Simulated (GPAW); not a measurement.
The system is Ta2CN.

```
Ta N C
1.0
     3.14677    0.00000    0.00000
     0.00000    3.14677    0.00000
     0.00000    0.00000    4.45770
Ta N C
2 1 1
Direct
  0.50000 0.50000 0.50000
  0.00000 0.00000 0.00000
  0.50000 0.50000 0.00000
  0.00000 0.00000 0.50000
```

The cell comes from a database or a generator and needn't be the stable form of this composition.

Base run:

* Program: GPAW 26.7.0
* Functional: PBEsol
* Potentials or basis: PAW data sets generated in the run's folder for this functional
* Cutoff: 800 eV
* Basis: pw
* k mesh: 7 × 7 × 5
* Occupations: fermi-dirac, width 0.05 eV
* Spin: no spin polarisation

Its results: pressure -9.8 GPa.

Task: The run is repeated on the same cell with these changes: hubbard terms from none to Ta d U = 4 eV. What comes out?

Result: Pressure 0.3 GPa.

Caveats: U without spin polarisation on a metal has little footing (some runs).

Wall time of the runs with 4 atoms in the input: PBEsol band structure, 49 s; PBEsol+U band structure, 52 s. They ran on one thread of AMD EPYC 9R45 (Zen 5). Each time covers all that its run computed. The hosts were shared, so the times are rough.
